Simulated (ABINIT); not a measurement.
# NbRh (P4/mmm) in ABINIT: phonons with PBEsol

Aim: the phonons of NbRh with PBEsol.

All numbers are computed with ABINIT 10.8.3 (patched build); they aren't measurements. Logs are shortened: lines on timing, memory, paths and dates and some standing lists are left out, and cuts for length are marked. The log counts tension as positive stress, the text compression.

## Step 1: Starting point

The structure is tetragonal, space group P4/mmm (No. 123). The conventional cell has a = 2.842 Å, b = 2.842 Å, c = 3.809 Å, α = 90.00°, β = 90.00°, γ = 90.00°. Around Rh (site symmetry 4/mmm) lie 8 Nb at 2.77 Å and 4 Rh at 2.84 Å. Nb (site symmetry 4/mmm) has 8 Rh at 2.77 Å and 4 Nb at 2.84 Å as nearest neighbours.

## Step 2: Phonons, PBEsol

Input file run.abi:

```
# Datasets
ndtset 2

# Pseudopotentials
pp_dirpath "./"
pseudos "Rh.GGA_PBE-JTH.xml, Nb.GGA_PBE-JTH.xml"

# Structure
acell 3*1.0
rprim
     5.3706016462     0.0000000000     0.0000000000
     0.0000000000     5.3706016462     0.0000000000
     0.0000000000     0.0000000000     7.1979668087
ntypat 2
znucl 45 41
natom 2
typat 1 2
xred
            1/2            1/2            1/2
            0.0            0.0            0.0

# Plane-wave basis
ecut 435.382180 eV
pawecutdg 32.0
pawxcdev 0

# k points
ngkpt 12 12 8
nshiftk 1
shiftk 0.0 0.0 0.0

# Exchange and correlation
ixc -116133

# Bands and occupations
nband 23
occopt 3
tsmear 0.2 eV

# SCF cycle
nstep 80

# Output
prteig 0
prtebands 0
prtwf 0
prtden 0
prtpot 0

# Dataset 1: ground state
kptopt1 1
tolvrs1 1.0e-11
prtwf1 1
tolwfr1 1.0e-14
nbdbuf1 4
nline1 6

# Dataset 2: response at q = 0 to atomic displacements
rfphon2 1
rfatpol2 1 2
rfdir2 1 1 1
getwfk2 1
kptopt2 2
nqpt2 1
qpt2 0.0 0.0 0.0
tolvrs2 1.0e-8
```

Input file mrgddb.in:

```
merged_DDB
NbRh
2
runo_DS1_DDB
runo_DS2_DDB
```

Input file anaddb.abi:

```
ddb_filepath "merged_DDB"
output_file "anaddb.abo"
outdata_prefix "ana"
asr 1
chneut 0
dipdip 0
dieflag 0
enunit 0
eivec 1
nph1l 1
qph1l 0.0 0.0 0.0 1.0
```

Potentials or basis: JTH PAW PBE v2.0.

Command:

```sh
> abinit run.abi > log 2>&1
> mrgddb < mrgddb.in > mrgddb.log 2>&1
> anaddb anaddb.abi > anaddb.log 2>&1
```

run.abo:

```text
.Version 10.8.3 of ABINIT
 DATASET    1 : space group P4/m m m (#123); Bravais tP (primitive tetrag.)
================================================================================
 Values of the parameters that define the memory need for DATASET  1.
     intxc =       0    ionmov =       0      iscf =      17    lmnmax =      18
     lnmax =       6     mgfft =      27  mpssoang =       3    mqgrid =    3001
     natom =       2  nloc_mem =       2    nspden =       1   nspinor =       1
    nsppol =       1      nsym =      16    n1xccc =       1    ntypat =       2
    occopt =       3   xclevel =       2
       mpw =         656          nfft =       10800          nkpt =         140
 PAW method is used; the additional fine FFT grid is defined by:
   mgfftf=        40    nfftf =     36000
================================================================================
================================================================================

 DATASET    2 : space group P4/m m m (#123); Bravais tP (primitive tetrag.)
================================================================================
 Values of the parameters that define the memory need for DATASET  2 (RF).
     intxc =       0      iscf =       7    lmnmax =      18     lnmax =       6
     mgfft =      27  mpssoang =       3    mqgrid =    3001     natom =       2
  nloc_mem =       2    nspden =       1   nspinor =       1    nsppol =       1
      nsym =      16    n1xccc =       1    ntypat =       2    occopt =       3
   xclevel =       2
      nfft =       10800          nkpt =         580
================================================================================
================================================================================

--------------------------------------------------------------------------------
------------- Echo of variables that govern the present computation ------------
--------------------------------------------------------------------------------
 -outvars: echo values of preprocessed input variables --------
            acell      1.0000000000E+00  1.0000000000E+00  1.0000000000E+00 Bohr
              amu      1.02905500E+02  9.29063800E+01
             ecut      1.60000000E+01 Hartree
           getwfk1          0
           getwfk2          1
             iscf1         17
             iscf2          7
                       outvar_i_n : Printing only first  50 k-points.
              ixc     -116133
           jdtset        1    2
                       outvar_i_n : Printing only first  50 k-points.
           kptopt1          1
           kptopt2          2
         kptrlatt       12    0    0      0   12    0      0    0    8
          kptrlen      5.75837345E+01
            natom           2
            nband1         23
            nband2         23
           nbdbuf1          4
           nbdbuf2          2
           ndtset           2
            ngfft          20      20      27
          ngfftdg          30      30      40
             nkpt1        140
             nkpt2        580
            nline1          6
            nline2          4
             nqpt1          0
             nqpt2          1
            nstep          80
             nsym          16
           ntypat           2
                       prtocc : prtvol=0, do not print more k-points.
                       prtocc : prtvol=0, do not print more k-points.
           occopt           3
        optdriver1          0
        optdriver2          1
        pawecutdg      3.20000000E+01 Hartree
         pawxcdev           0
           prtden           0
        prtebands           0
           prteig           0
            prtwf1          1
            prtwf2          0
           rfphon1          0
           rfphon2          1
            rprim      5.3706016462E+00  0.0000000000E+00  0.0000000000E+00
                       0.0000000000E+00  5.3706016462E+00  0.0000000000E+00
                       0.0000000000E+00  0.0000000000E+00  7.1979668087E+00
          spgroup         123
           tolvrs1     1.00000000E-11
           tolvrs2     1.00000000E-08
           tolwfr1     1.00000000E-14
           tolwfr2     0.00000000E+00
           tsmear      7.34986444E-03 Hartree
            typat      1  2
           useylm           1
                       outvars : Printing only first  50 k-points.
           xangst      1.4209999990E+00  1.4209999990E+00  1.9044999987E+00
                       0.0000000000E+00  0.0000000000E+00  0.0000000000E+00
            xcart      2.6853008231E+00  2.6853008231E+00  3.5989834044E+00
                       0.0000000000E+00  0.0000000000E+00  0.0000000000E+00
             xred      5.0000000000E-01  5.0000000000E-01  5.0000000000E-01
                       0.0000000000E+00  0.0000000000E+00  0.0000000000E+00
            znucl       45.00000   41.00000

================================================================================

 chkinp: Checking input parameters for consistency, jdtset=   1.

 chkinp: Checking input parameters for consistency, jdtset=   2.

================================================================================
== DATASET  1 ==================================================================

[... 136 lines left out ...]
 Fermi (or HOMO) energy (hartree) =   0.57551   Average Vxc (hartree)=  -0.48271
 Eigenvalues (hartree) for nkpt= 140  k points:
 kpt#   1, nband= 23, wtk=  0.00087, kpt=  0.0000  0.0000  0.0000 (reduced coord)
  -2.30805   -1.43851   -1.13161   -1.12401   -1.12401   -0.56022   -0.54060   -0.54060
   0.31166    0.37076    0.38896    0.49054    0.49054    0.53975    0.54865    0.61836
   0.72805    0.72805    0.73656    0.73712    1.01330    1.01330    1.08033
      occupation numbers for kpt#   1
   2.00000    2.00000    2.00000    2.00000    2.00000    2.00000    2.00000    2.00000
   2.00000    2.00000    2.00000    1.99998    1.99998    1.98469    1.94953    0.00585
   0.00000    0.00000    0.00000    0.00000    0.00000    0.00000    0.00000
 prteigrs : prtvol=0 or 1, do not print more k-points.

--- !EnergyTerms
iteration_state     : {dtset: 1, }
comment             : Components of total free energy in Hartree
kinetic             :  2.82743310730233E+01
hartree             :  2.94327687505723E+01
xc                  : -1.17078453358425E+01
Ewald energy        : -1.39530037235337E+02
psp_core            :  5.44449525094325E+00
local_psp           : -1.15854174654649E+02
PAW spherical_terms :  3.49819718864015E+01
internal            : -1.68958490264888E+02
'-kT*entropy'       : -8.36985177015320E-03
total_energy        : -1.68966860116658E+02
total_energy_eV     : -4.59782249340504E+03
...

--- !EnergyTermsDC
iteration_state     : {dtset: 1, }
comment             : '"Double-counting" decomposition of free energy'
band_energy         : -1.10076883212880E+01
Ewald energy        : -1.39530037235337E+02
psp_core            :  5.44449525094325E+00
xc_dc               : -2.66426390356544E+01
PAW spherical_terms :  2.77737998823789E+00
internal            : -1.68958489353098E+02
'-kT*entropy'       : -8.36985177015320E-03
total_energy_dc     : -1.68966859204869E+02
total_energy_dc_eV  : -4.59782246859397E+03
...

--- !EnergyTermsWithPAWCore
iteration_state     : {dtset: 1, }
comment             : 'Components of total free energy, including PAW core contributions'
Total energy        : -8.59996858220603E+03
Total energy DC     : -8.59996858129424E+03
Total energy (eV)   : -2.34017066793710E+05
Total energy DC (eV): -2.34017066768899E+05
...

 Cartesian components of stress tensor (hartree/bohr^3)
  sigma(1 1)=  3.17324124E-05  sigma(3 2)=  0.00000000E+00
  sigma(2 2)=  3.17324124E-05  sigma(3 1)=  0.00000000E+00
  sigma(3 3)= -2.83554290E-05  sigma(2 1)=  0.00000000E+00

-Cartesian components of stress tensor (GPa)         [Pressure= -3.4432E-01 GPa]
- sigma(1 1)=  9.33599806E-01  sigma(3 2)=  0.00000000E+00
- sigma(2 2)=  9.33599806E-01  sigma(3 1)=  0.00000000E+00
- sigma(3 3)= -8.34245524E-01  sigma(2 1)=  0.00000000E+00

================================================================================
== DATASET  2 ==================================================================

--- !DatasetInfo
iteration_state: {dtset: 2, }
dimensions: {natom: 2, nkpt: 580, mband: 23, nsppol: 1, nspinor: 1, nspden: 1, mpw: 656, }
cutoff_energies: {ecut:  16.0, pawecutdg:  32.0, }
electrons: {nelect:   3.00000000E+01, charge:   0.00000000E+00, occopt:   3.00000000E+00, tsmear:   7.34986444E-03, }
meta: {optdriver: 1, rfphon: 1, }
...

 mkfilename : getwfk/=0, take file _WFK from output of DATASET   1.

 Real(R)+Recip(G) space primitive vectors, cartesian coordinates (Bohr,Bohr^-1):
 R(1)=  5.3706016  0.0000000  0.0000000  G(1)=  0.1861989  0.0000000  0.0000000
 R(2)=  0.0000000  5.3706016  0.0000000  G(2)=  0.0000000  0.1861989  0.0000000
 R(3)=  0.0000000  0.0000000  7.1979668  G(3)=  0.0000000  0.0000000  0.1389281
 Unit cell volume ucvol=  2.0761356E+02 bohr^3
 Angles (23,13,12)=  9.00000000E+01  9.00000000E+01  9.00000000E+01 degrees
 setup1 : take into account q-point for computing boxcut.

 Coarse grid specifications (used for wave-functions):

 getcut: wavevector=  0.0000  0.0000  0.0000  ngfft=  20  20  27
         ecut(hartree)=     16.000   => boxcut(ratio)=   2.00603

 Fine grid specifications (used for densities):

 getcut: wavevector=  0.0000  0.0000  0.0000  ngfft=  30  30  40
         ecut(hartree)=     32.000   => boxcut(ratio)=   2.18228
--------------------------------------------------------------------------------

 ==>  initialize data related to q vector <==

 The list of irreducible perturbations for this q vector is:
    1)    idir= 1    ipert=   1
    2)    idir= 3    ipert=   1
    3)    idir= 1    ipert=   2
    4)    idir= 3    ipert=   2

================================================================================

 The perturbation idir=   2  ipert=   1 is
 symmetric of a previously calculated perturbation.
 So, its SCF calculation is not needed.

 The perturbation idir=   2  ipert=   2 is
 symmetric of a previously calculated perturbation.
 So, its SCF calculation is not needed.

--------------------------------------------------------------------------------
 Perturbation wavevector (in red.coord.)   0.000000  0.000000  0.000000
 Perturbation : displacement of atom   1   along direction   1
 Found     4 symmetries that leave the perturbation invariant.
 symkpt : the number of k-points, thanks to the symmetries,
 is reduced to   245 .
[... 182 lines left out ...]
 2DEtotal=    0.4420662570E+01 Ha. Also 2DEtotal=    0.120292356663E+03 eV
    (2DErelax=   -2.3799814286E+03 Ha. 2DEnonrelax=    2.3844020912E+03 Ha)
    (  non-var. 2DEtotal :    4.4188641618E+00 Ha)

================================================================================

 ---- first-order wavefunction calculations are completed ----

 ==> Compute Derivative Database <==

  Dynamical matrix, in cartesian coordinates,
   if specified in the inputs, asr has been imposed
     j1       j2             matrix element
  dir pert dir pert     real part    imaginary part

   1    1   1    1         0.0436048201         0.0000000000
   1    1   1    2        -0.0436048201         0.0000000000

   2    1   2    1         0.0436048201         0.0000000000
   2    1   2    2        -0.0436048201         0.0000000000
[... 10 lines left out ...]
   3    2   3    1        -0.0853210165         0.0000000000
   3    2   3    2         0.0853210165         0.0000000000

  Phonon wavevector (reduced coordinates) :  0.00000  0.00000  0.00000
 Phonon energies in Hartree :
   0.000000E+00  0.000000E+00  0.000000E+00  6.999538E-04  6.999538E-04
   9.790913E-04
 Phonon frequencies in cm-1    :
   0.000000E+00  0.000000E+00  0.000000E+00  1.536221E+02  1.536221E+02
   2.148857E+02

== END DATASET(S) ==============================================================
================================================================================

 -outvars: echo values of variables after computation  --------
            acell      1.0000000000E+00  1.0000000000E+00  1.0000000000E+00 Bohr
           etotal1    -1.6896685920E+02
           etotal2     4.4206625703E+00
            fcart1    -0.0000000000E+00 -0.0000000000E+00 -0.0000000000E+00
                      -0.0000000000E+00 -0.0000000000E+00 -0.0000000000E+00
            fcart2     0.0000000000E+00  0.0000000000E+00  0.0000000000E+00
                       0.0000000000E+00  0.0000000000E+00  0.0000000000E+00
            rprim      5.3706016462E+00  0.0000000000E+00  0.0000000000E+00
                       0.0000000000E+00  5.3706016462E+00  0.0000000000E+00
                       0.0000000000E+00  0.0000000000E+00  7.1979668087E+00
           strten1     3.1732412432E-05  3.1732412432E-05 -2.8355429037E-05
                       0.0000000000E+00  0.0000000000E+00  0.0000000000E+00
           strten2     0.0000000000E+00  0.0000000000E+00  0.0000000000E+00
                       0.0000000000E+00  0.0000000000E+00  0.0000000000E+00
           xangst      1.4209999990E+00  1.4209999990E+00  1.9044999987E+00
                       0.0000000000E+00  0.0000000000E+00  0.0000000000E+00
             xred      5.0000000000E-01  5.0000000000E-01  5.0000000000E-01
                       0.0000000000E+00  0.0000000000E+00  0.0000000000E+00
 Calculation completed.
```

It took 5.8 min on 1 thread of Intel Xeon 6975P-C (Granite Rapids), shared host; peak memory 0.62 GiB.

Results:

- Free energy: -4597.8225 eV
- Pressure: -0.3 GPa
- Band gap on the k mesh: none (metal or under the smearing width)
- Highest phonon frequency at Γ: 215 cm⁻¹

Stress tensor (GPa, compression positive):
```
-0.93  0.00  0.00
 0.00 -0.93  0.00
 0.00  0.00  0.83
```

Phonon frequencies in cm⁻¹ (negative: imaginary):
```
              q point        frequencies
(0.000, 0.000, 0.000)  0 0 0 154 154 215
```

Caveat: the PAW data sets were made with another functional, which shifts forces and pressure a little.
